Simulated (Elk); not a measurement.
# HfB (Fm-3m) in Elk: equation of state, part 2 of 2

Elk 11.2.3 (patched build). Earlier steps stand in the parts before.

## (3) Equation of state, PBE, 11.83 Å³/atom (volume scaled by 0.96)

elk.in

```
tasks
  0

xctype
  20

rgkmax
  10.0

gmaxvr
  20.0

lmaxapw
  10

lmaxo
  8

nrmtscf
  1.5

nxlo
  2

lorbcnd
  .true.

nempty
  8

epspot
  1e-06

epsengy
  1e-05

maxscl
  120

stype
  3

swidth
  0.001837466

tforce
  .true.

sppath
  './'

avec
  0.00000000000 4.30627001645 4.30627001645
  4.30627001645 0.00000000000 4.30627001645
  4.30627001645 4.30627001645 0.00000000000

atoms
  2
  'Hf.in'
  1
  0.5000000000 0.5000000000 0.5000000000   0.000 0.000 0.000
  'B.in'
  1
  0.0000000000 0.0000000000 0.0000000000   0.000 0.000 0.000

ngridk
  10 10 10
```

Hf.in

```
 'Hf'                                       : spsymb
 'hafnium'                                  : spname
  -72.0000                                  : spzn
   325367.3659                              : spmass
  0.235702E-06    2.4800    52.7922    700    : rminsp, rmt, rmaxsp, nrmt
  21                                        : nstsp
   1   0   1   2.00000  T                   : nsp, lsp, ksp, occsp, spcore
   2   0   1   2.00000  T
   2   1   1   2.00000  T
   2   1   2   4.00000  T
   3   0   1   2.00000  T
   3   1   1   2.00000  T
   3   1   2   4.00000  T
   3   2   2   4.00000  T
   3   2   3   6.00000  T
   4   0   1   2.00000  T
   4   1   1   2.00000  T
   4   1   2   4.00000  T
   4   2   2   4.00000  T
   4   2   3   6.00000  T
   4   3   3   6.00000  F
   4   3   4   8.00000  F
   5   0   1   2.00000  F
   5   1   1   2.00000  F
   5   1   2   4.00000  F
   5   2   2   2.00000  F
   6   0   1   2.00000  F
   1                                        : apword
    0.1500   0  F                           : apwe0, apwdm, apwve
   0                                        : nlx
   7                                        : nlorb
   0   2                                    : lorbl, lorbord
    0.1500   0  F                           : lorbe0, lorbdm, lorbve
    0.1500   1  F
   1   2                                    : lorbl, lorbord
    0.1500   0  F                           : lorbe0, lorbdm, lorbve
    0.1500   1  F
   2   2                                    : lorbl, lorbord
    0.1500   0  F                           : lorbe0, lorbdm, lorbve
    0.1500   1  F
   3   2                                    : lorbl, lorbord
    0.1500   0  F                           : lorbe0, lorbdm, lorbve
    0.1500   1  F
   3   2                                    : lorbl, lorbord
    0.1500   0  F                           : lorbe0, lorbdm, lorbve
   -0.5852   0  T
   0   2                                    : lorbl, lorbord
    0.1500   0  F                           : lorbe0, lorbdm, lorbve
   -2.4529   0  T
   1   2                                    : lorbl, lorbord
    0.1500   0  F                           : lorbe0, lorbdm, lorbve
   -1.2221   0  T
```

B.in

```
 'B'                                        : spsymb
 'boron'                                    : spname
  -5.00000                                  : spzn
   19707.24742                              : spmass
  0.894427E-06    1.5900    45.4840    300    : rminsp, rmt, rmaxsp, nrmt
   3                                        : nstsp
   1   0   1   2.00000  T                   : nsp, lsp, ksp, occsp, spcore
   2   0   1   2.00000  F
   2   1   1   1.00000  F
   1                                        : apword
    0.1500   0  F                           : apwe0, apwdm, apwve
   0                                        : nlx
   2                                        : nlorb
   0   2                                    : lorbl, lorbord
    0.1500   0  F                           : lorbe0, lorbdm, lorbve
    0.1500   1  F
   1   2                                    : lorbl, lorbord
    0.1500   0  F                           : lorbe0, lorbdm, lorbve
    0.1500   1  F
```

Potentials or basis: APW+lo converged.

Run with:

```console
$ OMP_NUM_THREADS=4 elk
```

INFO.OUT:

```text
┌─────────────────────────┐
│ Elk code version 11.2.3 │
└─────────────────────────┘

All units are atomic (Hartree, Bohr, etc.)

┌─────────────────────────────────────────────────┐
│ Ground-state run starting from atomic densities │
└─────────────────────────────────────────────────┘

Lattice vectors :
   0.000000000       4.306270016       4.306270016
   4.306270016       0.000000000       4.306270016
   4.306270016       4.306270016       0.000000000

Reciprocal lattice vectors :
 -0.7295391700      0.7295391700      0.7295391700
  0.7295391700     -0.7295391700      0.7295391700
  0.7295391700      0.7295391700     -0.7295391700

Unit cell volume      :    159.7106104
Brillouin zone volume :    1.553122944

Muffin-tin inner radius fraction :   0.1000000000E-01

Nuclei treated as point charges

Species : 1 (Hf)
 parameters loaded from : Hf.in
 name : hafnium
 nuclear charge    :   -72.00000000
 electronic charge :    72.00000000
 atomic mass :    325367.3659
 muffin-tin radius :    2.480000000
 number of radial points in muffin-tin :   1049
 inner part over the whole radius :   0.9871890292E-02
 number on inner part of muffin-tin    :    757
 approximate nuclear radius :   0.1000320365E-03
 number of mesh points to nuclear radius :    409
[... 195 lines left out ...]
 total energy                :     -15122.697642322
[... 9 lines left out ...]
Charges :
 core                        :    48.00000000
 valence                     :    29.00000000
 interstitial                :    3.372968888
 muffin-tins (core leakage)
  species : 1 (Hf)
   atom 1                    :    70.03629639     (  0.2907159015E-05)
  species : 2 (B)
   atom 1                    :    3.590734718     (  0.2988415173E-03)
 total in muffin-tins        :    73.62703111
 total calculated charge     :    76.99968419
 total charge                :    77.00000000
 error                       :   0.3158144347E-03

RMS change in Kohn-Sham potential (target) :   0.3291770760E-07 (  0.1000000000E-05)
Absolute change in total energy (target)   :   0.8138895282E-05 (  0.1000000000E-04)

Convergence targets achieved

┌──────────────────┐
│ Loop number : 18 │
└──────────────────┘

Energies :
 Fermi                       :     0.45074619401262
 sum of occupied eigenvalues :     -9229.5478291292
 electron kinetic            :      16914.429884059
 core electron kinetic       :      16371.607685301
 Coulomb                     :     -31722.989031993
 Coulomb potential           :     -25733.127046180
 nuclear-nuclear             :     -1432.0487409779
 electron-nuclear            :     -34873.251883805
 Madelung                    :     -18856.425508903
 xc potential                :     -410.85066700818
 exchange                    :     -309.60352383518
 correlation                 :     -4.5346400282665
 electron entropic           :    -0.33111387853004E-03
 total energy                :     -15122.697642911
[... 9 lines left out ...]
Charges :
 core                        :    48.00000000
 valence                     :    29.00000000
 interstitial                :    3.372968892
 muffin-tins (core leakage)
  species : 1 (Hf)
   atom 1                    :    70.03629640     (  0.2907159462E-05)
  species : 2 (B)
   atom 1                    :    3.590734711     (  0.2988415170E-03)
 total in muffin-tins        :    73.62703111
 total calculated charge     :    76.99968419
 total charge                :    77.00000000
 error                       :   0.3158144343E-03

┌──────────────────────────────┐
│ Self-consistent loop stopped │
└──────────────────────────────┘

Warning : core states of species 2 leak from the muffin-tin :   0.2988415170E-03

Wrote STATE.OUT

Warning : forces can be off the total's slope at a low rgkmax or by a GGA

Forces :
 species :    1 (Hf)
  atom :    1
   Hellmann-Feynman          :    -0.00000000    0.00000000   -0.00000000
   IBS                       :     0.00000000   -0.00000000    0.00000000
   total force               :     0.00000000    0.00000000    0.00000000
   total magnitude           :     0.00000000
 species :    2 (B)
  atom :    1
   Hellmann-Feynman          :    -0.00000000    0.00000000    0.00000000
   IBS                       :     0.00000000   -0.00000000   -0.00000000
   total force               :     0.00000000   -0.00000000   -0.00000000
   total magnitude           :     0.00000000
```

stdout:

```text
┌─────────────────────────────────┐
│ Elk code version 11.2.3 started │
└─────────────────────────────────┘

Info(readinput): the functional depends on the density's gradient
 twice the muffin-tin radial points are taken where nrmtscf is not given

┌──────────────────┐
│ Current task : 0 │
└──────────────────┘

Info(findsymcrys): atomic basis shift (lattice) :
  0.5000000000      0.5000000000      0.5000000000
See GEOMETRY.OUT for new atomic positions

┌──────────────────┐
│ Elk code stopped │
└──────────────────┘
```

EQATOMS.OUT:

```text
Species :    1 (Hf)
 atom    1 is equivalent to atom(s)
   1

Species :    2 (B)
 atom    1 is equivalent to atom(s)
   1
```

Run time: 23 s. Hardware: 4 threads of AMD EPYC 9R14 (Zen 4), shared host; peak memory 0.23 GiB.

Results:

* Free energy: -411509.5666 eV
* Band gap on the k mesh: none (metal or under the smearing width)
* Density of states at the Fermi level: 1.08 states/eV per cell

Caveat: some core charge leaks from the spheres.

## (4) Equation of state, PBE, 12.08 Å³/atom (volume scaled by 0.98)

elk.in, as its differences from that of step 3:

```diff
@@ -52,5 +52,5 @@
 avec
-  0.00000000000 4.30627001645 4.30627001645
-  4.30627001645 0.00000000000 4.30627001645
-  4.30627001645 4.30627001645 0.00000000000
+  0.00000000000 4.33596936891 4.33596936891
+  4.33596936891 0.00000000000 4.33596936891
+  4.33596936891 4.33596936891 0.00000000000
```

Hf.in is that of step 3.

B.in is that of step 3.

Run with:

```console
$ OMP_NUM_THREADS=4 elk
```

Run time: 24 s. Hardware: 4 threads of AMD EPYC 9R14 (Zen 4), shared host; peak memory 0.23 GiB.

Results (log left out):

| Item | Value |
| --- | --- |
| Free energy | -411509.6850 eV |
| Band gap on the k mesh | none (metal or under the smearing width) |
| Density of states at the Fermi level | 1.22 states/eV per cell |

Caveat: some core charge leaks from the spheres.

## (5) Equation of state, PBE, 12.57 Å³/atom (volume scaled by 1.02)

elk.in, as its differences from that of step 4:

```diff
@@ -52,5 +52,5 @@
 avec
-  0.00000000000 4.33596936891 4.33596936891
-  4.33596936891 0.00000000000 4.33596936891
-  4.33596936891 4.33596936891 0.00000000000
+  0.00000000000 4.39417724571 4.39417724571
+  4.39417724571 0.00000000000 4.39417724571
+  4.39417724571 4.39417724571 0.00000000000
```

Hf.in is that of step 4.

B.in is that of step 4.

Run with:

```console
$ OMP_NUM_THREADS=4 elk
```

Wall time 25 s (4 threads of AMD EPYC 9R14 (Zen 4), shared host); peak memory 0.24 GiB.

Results (log left out):

* Free energy: -411509.8682 eV
* Band gap on the k mesh: none (metal or under the smearing width)
* Density of states at the Fermi level: 1.50 states/eV per cell

Caveat: some core charge leaks from the spheres.

## (6) Equation of state, PBE, 12.82 Å³/atom (volume scaled by 1.04)

elk.in, as its differences from that of step 5:

```diff
@@ -52,5 +52,5 @@
 avec
-  0.00000000000 4.39417724571 4.39417724571
-  4.39417724571 0.00000000000 4.39417724571
-  4.39417724571 4.39417724571 0.00000000000
+  0.00000000000 4.42271166365 4.42271166365
+  4.42271166365 0.00000000000 4.42271166365
+  4.42271166365 4.42271166365 0.00000000000
```

Hf.in is that of step 5.

B.in is that of step 5.

Potentials or basis: APW+lo converged.

Run with:

```console
$ OMP_NUM_THREADS=4 elk
```

Run time: 26 s. Hardware: 4 threads of AMD EPYC 9R14 (Zen 4), shared host; peak memory 0.24 GiB.

It converged, with:

| Item | Value |
| --- | --- |
| Free energy | -411509.9359 eV |
| Band gap on the k mesh | none (metal or under the smearing width) |
| Density of states at the Fermi level | 1.63 states/eV per cell |

Caveat: some core charge leaks from the spheres.

## (7) Equation of state, PBE, 13.07 Å³/atom (volume scaled by 1.06)

elk.in, as its differences from that of step 6:

```diff
@@ -52,5 +52,5 @@
 avec
-  0.00000000000 4.42271166365 4.42271166365
-  4.42271166365 0.00000000000 4.42271166365
-  4.42271166365 4.42271166365 0.00000000000
+  0.00000000000 4.45088256121 4.45088256121
+  4.45088256121 0.00000000000 4.45088256121
+  4.45088256121 4.45088256121 0.00000000000
```

Hf.in is that of step 6.

B.in is that of step 6.

Run with:

```console
$ OMP_NUM_THREADS=4 elk
```

Wall time 25 s (4 threads of AMD EPYC 9R14 (Zen 4), shared host); peak memory 0.25 GiB.

The run converged. Its results:

| Item | Value |
| --- | --- |
| Free energy | -411509.9895 eV |
| Band gap on the k mesh | none (metal or under the smearing width) |
| Density of states at the Fermi level | 1.74 states/eV per cell |

Caveat: some core charge leaks from the spheres.

## (8) Equation of state, PBE

Potentials or basis: APW+lo converged.

This step only gathers the single runs of the series.

Results:

```yaml
Equilibrium_volume: "14.13 Å³/atom (rough: see the caveat)"
Bulk_modulus: 167 GPa (rough)
```

Energy against volume, from the lowest point:
```csv
volume (Å³/atom),energy (meV/atom)
11.587,280.70
11.833,211.42
12.080,152.22
12.326,102.22
12.573,60.64
12.819,26.79
13.066,0.00
```

Caveat: the minimum lies near or beyond the end of the volumes run. The run has no spin-orbit coupling, so splittings on Hf are missing.
